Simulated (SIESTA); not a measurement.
Runs of SIESTA 5.4.2 on SiO2. The structure is hexagonal, space group P6_422 (No. 181). Conventional cell: a = 5.061 Å, b = 5.061 Å, c = 5.541 Å, α = 90.00°, β = 90.00°, γ = 120.00°. Si (site symmetry 222) has 4 O at 1.61 Å as nearest neighbours. Around O (site symmetry 2) lie 2 Si at 1.61 Å. The cell comes from a database or a generator and needn't be the stable form of this composition.

```tsv
task	level	potentials or basis	k mesh	gap on the mesh (eV)	pressure (GPa)	V0 of scaled cells (Å³/atom)	B0 (GPa)	largest force (eV/Å)
band structure	LDA	PseudoDojo 0.4 standard (LDA files), DZP (energy shift 0.003 Ry)	6 × 6 × 5	5.69	-0.4	-	-	0.27
band structure	PBEsol	PseudoDojo 0.4 standard (PBEsol files), DZP (energy shift 0.003 Ry)	6 × 6 × 5	5.78	4.5	-	-	(a)
equation of state	PBEsol	PseudoDojo 0.4 standard (PBEsol files), DZP (energy shift 0.003 Ry)	4 × 4 × 4	-	-	(b)	166	-
equation of state	LDA	PseudoDojo 0.4 standard (LDA files), DZP (energy shift 0.003 Ry)	4 × 4 × 4	-	-	(c)	176	-
```

Alike in all rows: no spin polarisation; cell as given; smearing fermi-dirac 0.05 eV; grid cutoff 800 Ry; energy shift 0.003 Ry.

Problem. Estimate the missing entries.

Solution. (a) 0.50; (b) 14.01; (c) 13.63.

Caveats: the basis of atomic orbitals isn't converged, which shifts pressures, moduli and gaps; the cell was scaled at fixed shape and fractional positions, which overstates the stiffness of a crystal with free parameters, most of all of layers and chains (some runs).

A k mesh can miss the band edges.

Not every run made on this cell is shown here.

Wall times with 9 atoms in the input: LDA band structure, 98 s; PBEsol band structure, 1.7 min; LDA equation of state, 8.9 min; PBEsol equation of state, 10 min. They ran on one thread of Arm Neoverse V1 or Arm Neoverse V2. The times give a sense of scale, and aren't a controlled comparison. The hosts were shared with other jobs.
